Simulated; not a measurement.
# Cu, Cu31 defect cell: relaxing cell and atoms, single point and relaxing the atoms

The task, for Cu, Cu31 defect cell: 3 runs in a chain (relaxing cell and atoms, single point and relaxing the atoms).

Method: DFT r2SCAN, scalar-relativistic, plane waves, PAW.

**What was measured.**

From “Multiple origins of extra electron diffractions in fcc metals”, 2023, arxiv:2311.10326, for a bulk crystal of Cu at 300 K: lattice constant a 3.615 Å.

How close the calculation comes is told below.

### 1 The system as given

Symmetry: Fm-3m, No. 225, cubic system. Conventional cell: a = 3.610 Å, b = 3.610 Å, c = 3.610 Å, α = 90.00°, β = 90.00°, γ = 90.00°. Cu (site symmetry m-3m) has 12 Cu at 2.55 Å as nearest neighbours.

Coordinates:

```cif
data_structure
_symmetry_space_group_name_H-M 'P 1'
_symmetry_Int_Tables_number 1
_cell_length_a 2.5527
_cell_length_b 2.5527
_cell_length_c 2.5527
_cell_angle_alpha 60.000
_cell_angle_beta 60.000
_cell_angle_gamma 60.000
_cell_volume 11.76
loop_
_atom_site_label
_atom_site_type_symbol
_atom_site_fract_x
_atom_site_fract_y
_atom_site_fract_z
_atom_site_occupancy
Cu1 Cu 0.00000 0.00000 0.00000 1
```

### 2 Relaxing cell and atoms: Cu, no spin

Input file input.yaml:

```yaml
crystal:
  lattice:
    - [0.0, 1.805, 1.805]
    - [1.805, 0.0, 1.805]
    - [1.805, 1.805, 0.0]
  atoms:
    - { symbol: Cu, position: [0.0, 0.0, 0.0] }
scf:
  occupations: { method: gaussian, width: 0.1 }
output:
  forces: true
  stress: true
  eigenvalues: true
  write_density: true
  write_potential: true
  elf: true
  volumetric_format: npy
kpoints:
  mp_grid: { grid: [38, 38, 38] }
hamiltonian:
  xc: r2scan
  pseudopotentials: { kind: paw, paw: { folder: soft_1 } }
relax:
  f_tol: 0.003
  max_steps: 60
  cell: { stress_tol: 0.02 }
```

Run with:

```sh
> dft run input.yaml --threads 8 --pin off --max-ram 16384MiB --backend cpu --events-out ev --progress --plain --runs-dir out
```

What it wrote:

```text
Warning: RAYON_NUM_THREADS=8 ignored (pool sized by the plan → 8); use --threads N
Engine: dft, x86_64-unknown-linux-gnu
Pseudopotentials: kind: paw
Pseudopotential: Cu, paw, valence charge 19, recommended cutoff 500 eV (meta_gga), <dir>
Functional definition: r2SCAN
  parameter k0 = 0.174
  parameter k1 = 0.065
  parameter a1 = 4.9479
  exchange = r2scan_x(k0 = k0, k1 = k1, a1 = a1)
  correlation = r2scan_c
Crystal: 1 atoms, lattice volume = 11.761 Å³
Basis set: ecut = 500 eV, 307 PW (Γ), exchange–correlation on 80×80×80 points (64 copies of the dense FFT grid, shifted against one another)
Bands: 14, of which v1, the nominal top of the filled ones, is band 10 counted from 1 (9 counted from 0)
Symmetry: 48 space group operations
Space group: Fm-3m (ITA 225), of the structure as read, at distance tolerance 2.3e-5 Å
k-points: 1440 of 54872
Non-local potential: Cu, projectors of the file, l = 0: 3, l = 1: 2, l = 2: 3, l = 3: 1
PAW form: soft (Blöchl's): semilocal exchange-correlation on the pseudo side does not see the compensation charge
PAW frozen core: Cu, regenerated for the run's functional (the file was generated under x = pbe(κ = 0.804, μ = 0.2195149727645171), c = pbe(β = 0.06672455060314922))
PAW one-centre angular grid: Cu, 590 points (default); XC on 160 Gauss nodes
Initial density: superposition of atomic densities (chi_scale 0.1, normalization cell)
Initial wavefunctions: pseudopotential atomic-orbital guess
Functional: x = r2scan, c = r2scan; τ floored in thin density (d = 2e-4 eV/Å³)
SCF iter   1: F=—  HF=-6631.737146 eV  |F-HF|=—  |Δ(HF+E_count)|=         —  Δρ=2.04e-1  dr2=2.98e0  dr2_τ=2.97e-3  ethr=3.10e-3  ⟨swp⟩=5.2  Hψ=100316  notcnv=0
preconditioner: auto → none  [metal: Δε(μ)=0.008 eV  Ē_g=16.784 eV  σ=0.100 eV  W_gap=0.04  n_scr=0 (ndim 8)  ℏωp=35.9 eV  f_vac=0.000  D(μ)=0.38/eV (n_scr^D=0)]
SCF iter   2: F=—  HF=-6632.040298 eV  |F-HF|=—  |Δ(HF+E_count)|=   3.03e-1  Δρ=2.02e-1  dr2=2.35e0  dr2_τ=3.79e-2  ethr=3.10e-3  ⟨swp⟩=2.7  Hψ=52963  notcnv=0  defer=560
SCF iter   3: F=—  HF=-6631.251032 eV  |F-HF|=—  |Δ(HF+E_count)|=   7.89e-1  Δρ=2.16e-2  dr2=4.56e-2  dr2_τ=1.07e-3  ethr=3.10e-3  ⟨swp⟩=2.8  Hψ=50014  notcnv=0  defer=602
SCF iter   4: F=—  HF=-6631.249144 eV  |F-HF|=—  |Δ(HF+E_count)|=   1.89e-3  Δρ=4.37e-3  dr2=1.92e-3  dr2_τ=2.37e-5  ethr=2.40e-4  ⟨swp⟩=2.7  Hψ=36473  notcnv=0  defer=599
SCF iter   5: F=—  HF=-6631.250278 eV  |F-HF|=—  |Δ(HF+E_count)|=   1.13e-3  Δρ=4.69e-3  dr2=1.46e-3  dr2_τ=4.33e-6  ethr=1.01e-5  ⟨swp⟩=2.0  Hψ=28306  notcnv=0  defer=599
SCF iter   6: F=—  HF=-6631.250055 eV  |F-HF|=—  |Δ(HF+E_count)|=   2.23e-4  Δρ=1.68e-3  dr2=1.83e-4  dr2_τ=1.08e-6  ethr=7.67e-6  ⟨swp⟩=1.0  Hψ=19561  notcnv=0  defer=599
SCF iter   7: F=—  HF=-6631.250031 eV  |F-HF|=—  |Δ(HF+E_count)|=   2.34e-5  Δρ=4.01e-4  dr2=1.06e-5  dr2_τ=6.72e-8  ethr=9.62e-7  ⟨swp⟩=1.1  Hψ=20003  notcnv=0  defer=599
SCF iter   8: F=—  HF=-6631.250033 eV  |F-HF|=—  |Δ(HF+E_count)|=   1.29e-6  Δρ=5.10e-5  dr2=1.76e-7  dr2_τ=1.09e-9  ethr=5.57e-8  ⟨swp⟩=1.9  Hψ=25204  notcnv=0  defer=599
SCF iter   9: F=-6631.250033 eV  HF=-6631.250033 eV  |F-HF|=9.05e-10  |Δ(HF+E_count)|=   2.07e-8  Δρ=4.53e-6  dr2=1.47e-9  dr2_τ=2.82e-11  ethr=5.26e-10  ⟨swp⟩=8.6  Hψ=104389  notcnv=0
SCF 1 converged in 9 iterations: F = -6631.250033 eV  dr2 = 1.47e-9
  Residual-converged pass: ⟨swp⟩=1.5  Hψ=27187  notcnv=0  max |occ|·‖R‖ = 7.1e-9 eV (tolerance 1.0e-8 eV)  dr2=1.47e-9  dr2_τ=2.82e-11  dr2_onsite=3.29e-10  max |Δocc| = 5.9e-11
relax step   1: F+E_penalty+E_count = -6631.25003266 eV  Δ(F+E_penalty+E_count) = +0.000e0 eV  max|allowed force component| = 0.000e0 eV/Å  Δτ_max = 0.0000 Å  P = -4.005 GPa  Ω = 11.761 Å³  (9 SCF iters, dr2 threshold 1.00e-7 eV, accepted)
Crystal: 1 atoms, lattice volume = 11.603 Å³
Basis set: ecut = 500 eV, 283 PW (Γ), exchange–correlation on 80×80×80 points (64 copies of the dense FFT grid, shifted against one another)
Initial density: handed on by an earlier stage of this run
Initial wavefunctions: those handed on with the density
iter 1 solved again at ethr=1.52e-5 eV; its pass at ethr=3.10e-3 eV (dr2=2.88e-3 eV) is discarded
SCF iter   1: F=—  HF=-6631.250670 eV  |F-HF|=—  |Δ(HF+E_count)|=         —  Δρ=6.34e-3  dr2=2.80e-3  dr2_τ=1.63e-3  ethr=1.52e-5  ⟨swp⟩=1.0  Hψ=114054  notcnv=0
preconditioner: auto → none  [metal: Δε(μ)=0.010 eV  Ē_g=17.974 eV  σ=0.100 eV  W_gap=0.06  n_scr=0 (ndim 8)  ℏωp=36.2 eV  f_vac=0.000  D(μ)=0.28/eV (n_scr^D=0)]
SCF iter   2: F=—  HF=-6631.254294 eV  |F-HF|=—  |Δ(HF+E_count)|=   3.62e-3  Δρ=8.89e-3  dr2=4.68e-3  dr2_τ=3.79e-5  ethr=1.48e-5  ⟨swp⟩=2.7  Hψ=32814  notcnv=0
SCF iter   3: F=—  HF=-6631.253179 eV  |F-HF|=—  |Δ(HF+E_count)|=   1.12e-3  Δρ=2.84e-3  dr2=4.29e-4  dr2_τ=1.38e-6  ethr=1.48e-5  ⟨swp⟩=2.3  Hψ=29000  notcnv=0
SCF iter   4: F=—  HF=-6631.253083 eV  |F-HF|=—  |Δ(HF+E_count)|=   9.60e-5  Δρ=3.68e-4  dr2=4.21e-6  dr2_τ=9.36e-8  ethr=2.26e-6  ⟨swp⟩=2.1  Hψ=27831  notcnv=0
SCF iter   5: F=—  HF=-6631.253089 eV  |F-HF|=—  |Δ(HF+E_count)|=   6.00e-6  Δρ=4.21e-4  dr2=9.67e-6  dr2_τ=1.69e-8  ethr=2.22e-8  ⟨swp⟩=2.0  Hψ=28322  notcnv=0
SCF iter   6: F=—  HF=-6631.253088 eV  |F-HF|=—  |Δ(HF+E_count)|=   4.84e-7  Δρ=1.64e-4  dr2=1.67e-6  dr2_τ=2.76e-9  ethr=2.22e-8  ⟨swp⟩=2.0  Hψ=28128  notcnv=0
SCF iter   7: F=-6631.253088 eV  HF=-6631.253088 eV  |F-HF|=1.54e-8  |Δ(HF+E_count)|=   3.01e-7  Δρ=1.81e-5  dr2=2.13e-8  dr2_τ=4.29e-11  ethr=5.26e-10  ⟨swp⟩=5.0  Hψ=109481  notcnv=0
SCF 2 converged in 7 iterations: F = -6631.253088 eV  dr2 = 2.13e-8
relax step   2: F+E_penalty+E_count = -6631.25308776 eV  Δ(F+E_penalty+E_count) = -3.055e-3 eV  max|allowed force component| = 0.000e0 eV/Å  Δτ_max = 0.0000 Å  P = -1.992 GPa  Ω = 11.603 Å³  energy of the carried Pulay correction = +7.889e-5 eV  (7 SCF iters, dr2 threshold 1.00e-7 eV, accepted)
Crystal: 1 atoms, lattice volume = 11.451 Å³
iter 1 solved again at ethr=1.40e-5 eV; its pass at ethr=3.10e-3 eV (dr2=2.67e-3 eV) is discarded
SCF iter   1: F=—  HF=-6631.251758 eV  |F-HF|=—  |Δ(HF+E_count)|=         —  Δρ=6.16e-3  dr2=2.61e-3  dr2_τ=1.57e-3  ethr=1.40e-5  ⟨swp⟩=1.0  Hψ=114192  notcnv=0
preconditioner: auto → none  [metal: Δε(μ)=0.010 eV  Ē_g=18.140 eV  σ=0.100 eV  W_gap=0.06  n_scr=0 (ndim 8)  ℏωp=36.4 eV  f_vac=0.000  D(μ)=0.27/eV (n_scr^D=0)]
SCF iter   2: F=—  HF=-6631.255179 eV  |F-HF|=—  |Δ(HF+E_count)|=   3.42e-3  Δρ=8.55e-3  dr2=4.25e-3  dr2_τ=3.51e-5  ethr=1.37e-5  ⟨swp⟩=2.7  Hψ=32572  notcnv=0
SCF iter   3: F=—  HF=-6631.254154 eV  |F-HF|=—  |Δ(HF+E_count)|=   1.03e-3  Δρ=2.69e-3  dr2=3.75e-4  dr2_τ=1.14e-6  ethr=1.37e-5  ⟨swp⟩=2.4  Hψ=28848  notcnv=0
SCF iter   4: F=—  HF=-6631.254070 eV  |F-HF|=—  |Δ(HF+E_count)|=   8.36e-5  Δρ=3.56e-4  dr2=3.79e-6  dr2_τ=9.73e-8  ethr=1.97e-6  ⟨swp⟩=2.1  Hψ=27986  notcnv=0
SCF iter   5: F=—  HF=-6631.254075 eV  |F-HF|=—  |Δ(HF+E_count)|=   4.83e-6  Δρ=4.42e-4  dr2=1.06e-5  dr2_τ=1.51e-8  ethr=2.00e-8  ⟨swp⟩=2.0  Hψ=28301  notcnv=0
SCF iter   6: F=—  HF=-6631.254074 eV  |F-HF|=—  |Δ(HF+E_count)|=   8.11e-7  Δρ=1.56e-4  dr2=1.49e-6  dr2_τ=2.66e-9  ethr=2.00e-8  ⟨swp⟩=2.4  Hψ=28650  notcnv=0
SCF iter   7: F=-6631.254074 eV  HF=-6631.254074 eV  |F-HF|=9.67e-9  |Δ(HF+E_count)|=   2.72e-7  Δρ=1.48e-5  dr2=1.41e-8  dr2_τ=3.99e-11  ethr=5.26e-10  ⟨swp⟩=5.0  Hψ=109516  notcnv=0
SCF 3 converged in 7 iterations: F = -6631.254074 eV  dr2 = 1.41e-8
relax step   3: F+E_penalty+E_count = -6631.25407390 eV  Δ(F+E_penalty+E_count) = -9.861e-4 eV  max|allowed force component| = 0.000e0 eV/Å  Δτ_max = 0.0000 Å  P = +0.111 GPa  Ω = 11.451 Å³  energy of the carried Pulay correction = +1.559e-4 eV  (7 SCF iters, dr2 threshold 1.00e-7 eV, accepted)
Crystal: 1 atoms, lattice volume = 11.459 Å³
iter 1 solved again at ethr=4.34e-8 eV; its pass at ethr=3.10e-3 eV (dr2=8.25e-6 eV) is discarded
SCF iter   1: F=—  HF=-6631.254066 eV  |F-HF|=—  |Δ(HF+E_count)|=         —  Δρ=3.42e-4  dr2=8.01e-6  dr2_τ=4.32e-6  ethr=4.34e-8  ⟨swp⟩=1.0  Hψ=113830  notcnv=0
preconditioner: auto → none  [metal: Δε(μ)=0.015 eV  Ē_g=18.150 eV  σ=0.100 eV  W_gap=0.08  n_scr=0 (ndim 8)  ℏωp=36.4 eV  f_vac=0.000  D(μ)=0.27/eV (n_scr^D=0)]
SCF iter   2: F=—  HF=-6631.254076 eV  |F-HF|=—  |Δ(HF+E_count)|=   9.45e-6  Δρ=4.71e-4  dr2=1.30e-5  dr2_τ=1.10e-7  ethr=4.21e-8  ⟨swp⟩=2.7  Hψ=32572  notcnv=0
SCF iter   3: F=—  HF=-6631.254072 eV  |F-HF|=—  |Δ(HF+E_count)|=   3.40e-6  Δρ=4.74e-5  dr2=8.06e-8  dr2_τ=1.21e-9  ethr=4.21e-8  ⟨swp⟩=2.0  Hψ=27040  notcnv=0
SCF iter   4: F=-6631.254073 eV  HF=-6631.254072 eV  |F-HF|=1.72e-8  |Δ(HF+E_count)|=   2.65e-9  Δρ=1.32e-5  dr2=4.68e-9  dr2_τ=3.25e-10  ethr=1.61e-10  ⟨swp⟩=7.4  Hψ=101881  notcnv=0
SCF 4 converged in 4 iterations: F = -6631.254073 eV  dr2 = 4.68e-9
relax step   4: F+E_penalty+E_count = -6631.25407251 eV  Δ(F+E_penalty+E_count) = +1.386e-6 eV  max|allowed force component| = 0.000e0 eV/Å  Δτ_max = 0.0000 Å  P = -0.004 GPa  Ω = 11.459 Å³  energy of the carried Pulay correction = +1.519e-4 eV  (4 SCF iters, dr2 threshold 3.06e-8 eV, accepted)
Initial wavefunctions: pseudopotential atomic-orbital guess (no wavefunctions were taken with the density)
iter 1 solved again at ethr=9.55e-10 eV; its pass at ethr=3.10e-3 eV (dr2=1.81e-7 eV) is discarded
SCF iter   1: F=—  HF=-6631.253935 eV  |F-HF|=—  |Δ(HF+E_count)|=         —  Δρ=8.30e-5  dr2=2.28e-7  dr2_τ=3.48e-7  ethr=9.55e-10  ⟨swp⟩=3.4  Hψ=166065  notcnv=0
preconditioner: auto → none  [metal: Δε(μ)=0.014 eV  Ē_g=18.149 eV  σ=0.100 eV  W_gap=0.08  n_scr=0 (ndim 8)  ℏωp=36.4 eV  f_vac=0.000  D(μ)=0.27/eV (n_scr^D=0)]
SCF iter   2: F=—  HF=-6631.253935 eV  |F-HF|=—  |Δ(HF+E_count)|=   2.29e-7  Δρ=1.13e-4  dr2=6.46e-7  dr2_τ=1.01e-8  ethr=9.55e-10  ⟨swp⟩=2.0  Hψ=32464  notcnv=0
SCF iter   3: F=—  HF=-6631.253936 eV  |F-HF|=—  |Δ(HF+E_count)|=   8.08e-7  Δρ=2.12e-4  dr2=2.78e-6  dr2_τ=3.08e-8  ethr=9.55e-10  ⟨swp⟩=2.0  Hψ=33939  notcnv=0  recentre
SCF iter   4: F=—  HF=-6631.253935 eV  |F-HF|=—  |Δ(HF+E_count)|=   7.99e-7  Δρ=3.15e-6  dr2=4.22e-10  dr2_τ=3.21e-11  ethr=9.55e-10  ⟨swp⟩=2.0  Hψ=33935  notcnv=0
SCF iter   5: F=—  HF=-6631.253935 eV  |F-HF|=—  |Δ(HF+E_count)|=  2.56e-10  Δρ=4.64e-7  dr2=6.59e-12  dr2_τ=2.10e-12  ethr=2.22e-12  ⟨swp⟩=2.0  Hψ=31558  notcnv=0
SCF iter   6: F=-6631.253935 eV  HF=-6631.253935 eV  |F-HF|=1.82e-12  |Δ(HF+E_count)|=  2.27e-11  Δρ=7.85e-8  dr2=3.05e-13  dr2_τ=1.45e-14  ethr=1.00e-12  ⟨swp⟩=4.7  Hψ=70948  notcnv=0
SCF 5 converged in 6 iterations: F = -6631.253935 eV  dr2 = 3.05e-13
relax step   5: F+E_penalty+E_count = -6631.25393539 eV  Δ(F+E_penalty+E_count) = +1.371e-4 eV  max|allowed force component| = 0.000e0 eV/Å  Δτ_max = 0.0000 Å  P = -0.020 GPa  Ω = 11.459 Å³  stress off target by 1.99e-2 GPa  SCF on the basis re-selected at this cell (its energy is not comparable with the rows above)  (6 SCF iters)
basis re-selected at this cell: Δ(F+E_penalty+E_count) = +1.371e-4 eV, ΔP = -0.016 GPa vs the last step (what re-selecting the basis moved, of the pressure what is left beyond the Pulay correction that the steps carried, after the strain that the cell walked since its last selection, with what the two solves' SCF thresholds leave and, on support functions, any second-order correction that the steps lacked; it is no measure of the basis error at this ecutwfc). This SCF's stress stands 1.99e-2 GPa from its target on what of the cell is left free (relax.cell.stress_tol is 2.00e-2 GPa) and its largest allowed force component is 0.00e0 eV/Å (relax.f_tol is 3.00e-3 eV/Å): within both
SCF converged after 6 iterations
Free energy (F): -6631.253935 eV
Harris-Foulkes:  -6631.253935 eV  (|F-HF|=1.82e-12)
Internal energy: -6631.252566 eV  (E = F + TS)
E sigma→0 (E₀):  -6631.253251 eV
Entropy (-TS):   -0.001370 eV (-1.370 meV/atom)
Fermi energy:    16.820212 eV
--- Per-component energies (eV) ---
  E_band       = -383.577172
  E_kinetic    = 261.003733
  E_local      = -4460.540926  (includes V_loc(G=0)·N_el)
  E_nonlocal   = 898.026593
  E_hartree    = 1895.213552
  E_xc         = -62.727553
  E_vxc        = -91.480852  (∫ρ·V_xc dr)
  E_paw        = -1832.079703  (= ΣΔE_a)
  E_vpaw       = -786.895192  (= ΣTr[D̂ρ^β])
  E_aug_tail   = 0.000423  (compensation charges beyond the density's cutoff)
  E_vtau       = 5.881990  (kinetic-family band-sum trace: ∫τ·v_τ [+ j·A + Jᵃ·Aᵃ] dr)
  E_ewald      = -3329.847579
  E_core_change = -0.301107  (= ΣΔE_core)
  E_smearing   = -0.001370  (= −TS)
  E_closure    = 0.000000  (closes the sum)
  Σ components = -6631.253935   (vs F -6631.253935, Δ=0.00e0)
--- Forces (eV/Å), atoms counted from 1 ---
  atom   1  Cu    -0.00000000     0.00000000    -0.00000000
  max |Σ_I F_I| component: 9.45e-32 eV/Å
--- Stress (GPa, compression-positive) ---
       -0.019872      -0.000000       0.000000
       -0.000000      -0.019872      -0.000000
        0.000000      -0.000000      -0.019872
  P = ⅓ Tr σ = -0.0199 GPa (-0.199 kbar)
--- Band table (eV; the first three rows and the last of 1440) ---
  k-point 0: bands = ["-99.7272", "-55.4804", "-55.4804", "-55.4804", "6.8182", "13.5787", "13.5787", "13.5787", "14.4409", "14.4409", "40.4301", "43.5679", "43.5679", "43.5679"]
  k-point 1: bands = ["-99.7271", "-55.4813", "-55.4805", "-55.4805", "6.8451", "13.5726", "13.5840", "13.5840", "14.4387", "14.4387", "40.3228", "43.0028", "43.4617", "43.4617"]
  k-point 2: bands = ["-99.7267", "-55.4838", "-55.4809", "-55.4809", "6.9256", "13.5548", "13.5994", "13.5994", "14.4325", "14.4325", "39.8922", "42.1268", "43.1987", "43.1987"]
  k-point 1439: bands = ["-99.7032", "-55.5658", "-55.5600", "-55.5283", "12.3189", "12.9059", "13.1128", "14.4017", "15.2292", "22.9647", "23.7529", "25.4812", "26.4583", "45.7572"]
--- Relaxed structure (4 steps of the walk, 4 accepted, 1 SCFs on fresh bases) ---
  F+E_penalty+E_count = -6631.25393539 eV   max|allowed force component| = 0.000e0 eV/Å   (the final SCF, on the basis selected at the relaxed cell)
  cell:  # Å, volume = 11.4586 Å³
    - [2.3834796911689322e-35, 1.7893732115019847, 1.7893732115019847]
    - [1.7893732115019847, 4.903797986736918e-34, 1.7893732115019847]
    - [1.7893732115019847, 1.7893732115019847, 4.888372544059207e-34]
  atoms:
    - { symbol: Cu, position: [0.0, 0.0, 0.0] }
```

It took 18 s on 8 threads of AMD EPYC 7R43 (Zen 3), shared host; peak memory 0.73 GiB.

Relaxation path:

| step | E - E(step 1) (eV/cell) | largest force component (eV/Å) | pressure (GPa) | volume (Å³) |
| --- | --- | --- | --- | --- |
| 1 | 0.0000 | 0.0000 | -4.00 | 11.76 |
| 2 | -0.0031 | 0.0000 | -1.99 | 11.60 |
| 3 | -0.0040 | 0.0000 | 0.11 | 11.45 |
| 4 | -0.0040 | 0.0000 | 0.00 | 11.46 |
| 5 | -0.0039 | 0.0000 | -0.02 | 11.46 |

Step 1 is the start. Step 5 repeats the geometry before it on a plane-wave basis chosen anew for that cell, so its energy need not be comparable with the rows above.

Lengths and angles in the start's conventional setting:

|  | before | after | change |
| --- | --- | --- | --- |
| a (Å) | 3.610 | 3.579 | -0.9 % |
| b (Å) | 3.610 | 3.579 | -0.9 % |
| c (Å) | 3.610 | 3.579 | -0.9 % |
| volume (Å³/atom) | 11.76 | 11.46 | -2.6 % |
| shortest distance (Å) | 2.553 | 2.531 | -0.9 % |
| space group (0.01 Å) | Fm-3m | Fm-3m | same |

Forces and stress were held to the start's 48 operations: a distortion of lower symmetry was not tested.

Axes a, b and c in the maps are those of this run's conventional cell (a, b, c = 3.579, 3.579, 3.579 Å).

Density in a lattice plane of the grid's cell (edges 3.58 and 3.58 Å, at 0.000 of the third edge), which holds Cu.

Values in e/Å³, 12 rows by 12 columns:
```
34.03 15.84  2.35  0.52  0.23  0.18  0.17  0.18  0.23  0.52  2.33 15.96
 3.76  2.35  0.75  0.34  0.24  0.23  0.23  0.23  0.24  0.34  0.73  2.33
 0.68  0.52  0.34  0.29  0.34  0.52  0.68  0.52  0.34  0.29  0.34  0.52
 0.23  0.23  0.24  0.34  0.75  2.35  3.76  2.33  0.73  0.34  0.24  0.23
 0.17  0.18  0.23  0.52  2.35 15.84 34.03 15.96  2.33  0.52  0.23  0.18
 0.16  0.17  0.23  0.68  3.76 34.03 79.81 34.03  3.76  0.68  0.23  0.17
 0.17  0.18  0.23  0.52  2.33 15.96 34.03 15.84  2.35  0.52  0.23  0.18
 0.23  0.23  0.24  0.34  0.73  2.33  3.76  2.35  0.75  0.34  0.24  0.23
 0.68  0.52  0.34  0.29  0.34  0.52  0.68  0.52  0.34  0.29  0.34  0.52
 3.76  2.33  0.73  0.34  0.24  0.23  0.23  0.23  0.24  0.34  0.75  2.35
34.03 15.96  2.33  0.52  0.23  0.18  0.17  0.18  0.23  0.52  2.35 15.84
79.81 34.03  3.76  0.68  0.23  0.17  0.16  0.17  0.23  0.68  3.76 34.03
```
Columns run along the first of these edges and rows up along the second, over one cell in 12 and 12 even steps from the bottom left corner. Atoms in the plane (fractional): Cu at (0.00, 0.00), Cu at (0.50, 0.50).

ELF in the same plane.

Values, 12 rows by 12 columns:
```
0.49 0.28 0.15 0.16 0.21 0.25 0.25 0.25 0.21 0.16 0.15 0.29
0.15 0.15 0.16 0.19 0.23 0.21 0.19 0.21 0.23 0.19 0.16 0.15
0.16 0.16 0.19 0.21 0.19 0.16 0.16 0.16 0.19 0.21 0.19 0.16
0.19 0.21 0.23 0.19 0.16 0.15 0.15 0.15 0.16 0.19 0.23 0.21
0.25 0.25 0.21 0.16 0.15 0.28 0.49 0.29 0.15 0.16 0.21 0.25
0.27 0.25 0.19 0.16 0.15 0.49 0.88 0.49 0.15 0.16 0.19 0.25
0.25 0.25 0.21 0.16 0.15 0.29 0.49 0.28 0.15 0.16 0.21 0.25
0.19 0.21 0.23 0.19 0.16 0.15 0.15 0.15 0.16 0.19 0.23 0.21
0.16 0.16 0.19 0.21 0.19 0.16 0.16 0.16 0.19 0.21 0.19 0.16
0.15 0.15 0.16 0.19 0.23 0.21 0.19 0.21 0.23 0.19 0.16 0.15
0.49 0.29 0.15 0.16 0.21 0.25 0.25 0.25 0.21 0.16 0.15 0.28
0.88 0.49 0.15 0.16 0.19 0.25 0.27 0.25 0.19 0.16 0.15 0.49
```
Columns run along the first of these edges and rows up along the second, over one cell in 12 and 12 even steps from the bottom left corner. Atoms in the plane (fractional): Cu at (0.00, 0.00), Cu at (0.50, 0.50).

Both are smooth fields of the valence electrons: close to the nuclei they are not physical.

[end of part 1 of 2]
